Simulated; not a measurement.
An input (plane waves, PAW) for TlF that has something wrong with it:

```yaml
crystal:
  lattice:
    - [3.6958986063, 0.0, 0.0]
    - [0.0, 3.6958986063, 0.0]
    - [0.0, 0.0, 6.3079136945]
  atoms:
    - { symbol: Tl, position: [0.5, 0.0, 0.251220643] }
    - { symbol: Tl, position: [0.0, 0.5, 0.748779357] }
    - { symbol: F, position: [0.5, 0.0, 0.8670779651] }
    - { symbol: F, position: [0.0, 0.5, 0.1329220349] }
basis:
  ecutwfc: 500
  ecutrho_ratio: 4
kpoints:
  mp_grid: { grid: [6, 6, 4] }
hamiltonian:
  xc: r2scan
scf:
  occupations: { method: gaussian, width: 0.05 }
  max_iter: 75
output:
  forces: true
  stresss: true
```

Launched as:
```sh
dft run input.yaml --threads 4 --pin off --max-ram 7168MiB --backend cpu --events-out ev --progress --plain --runs-dir out
```

Question: What is wrong with it?

Answer: A misspelt key. Against the sound input: output.stress: "stress" → "stresss" (the cap on iterations is only a precaution).

What the program printed:

```
Error: YAML parse error: error: line 23 column 3: unknown field `stresss`, expected one of write_density, write_potential, write_potential_components, volumetric_format, write_bands, fatbands, populations, hubbard, elf, band_densities, bader, dos, optics, efg, charged_corrections, wannier, polarization, topological_invariants, transmission, current_voltage, crpa, pair_interaction, rpa_energy, embedding, core_levels, xc_energy_on_converged_density, boltztrap, local_orbitals, orbitals, eigenstates, states_by_energy, atomic_orbital_hamiltonian, active_space, given_orbital_levels, support_matrices, forces, stress, cutoff_correction, eigenvalues, band_residual_tolerance, publish_guard_bands
  --> <input>:23:3
   |
```

The input was refused before any iteration. Run time: 0.02 s on 4 threads of Intel(R) Xeon(R) 6975P-C (Granite Rapids), on a shared host, peak memory 0.027 GiB. The run before the change (r²SCAN, 500 eV, 6×6×4 mesh) gave:

| run | P (GPa) | gap on the mesh (eV) | cell moment (μB) | largest force component (eV/Å) |
| --- | --- | --- | --- | --- |
| sound | 0.0 | 3.50 | – | 0.005 |

The chain of runs began from a cell as deposited in COD, expanded in volume.

Of that run: Semilocal functionals underestimate band gaps, commonly by a third or more. The structure is layered, and this functional has no dispersion term, so the layers' spacing is poorly fixed, often too long, and so is what hangs on it.
